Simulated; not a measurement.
A plane-wave DFT run (scalar-relativistic PAW potentials unless the input names others): input and command.

```yaml
crystal:
  lattice:
    - [0.0, 2.5488057612, 2.5488057612]
    - [2.5488057612, 0.0, 2.5488057612]
    - [2.5488057612, 2.5488057612, 0.0]
  atoms:
    - { symbol: Hf, position: [0.0, 0.0, 0.0] }
    - { symbol: O, position: [0.3088510911, 0.3088510911, 0.1495349033] }
    - { symbol: O, position: [0.75, 0.75, 0.75] }
basis:
  ecutwfc: 420
kpoints:
  mp_grid: { grid: [8, 8, 8] }
hamiltonian:
  xc: pbe
scf:
  occupations: { method: gaussian, width: 0.05 }
  max_iter: "yes please"
output:
  forces: true
  eigenvalues: true
  stress: true
```

```bash
dft run input.yaml --threads 2 --pin off --max-ram 5120MiB --backend cpu --events-out ev --progress --plain --runs-dir out
```

Problem. What will the program do with this input?

Solution. The program refuses it, because of a value of the wrong type (scf.max_iter: not typed → "yes please"). Without that key it is accepted.

Abridged log:
```
Error: YAML parse error: error: line 18 column 13: invalid u64
  --> <input>:18:13
   |
16 | scf:
17 |   occupations: { method: gaussian, width: 0.05 }
18 |   max_iter: "yes please"
   |             ^ invalid u64
19 | output:
20 |   forces: true
   |
```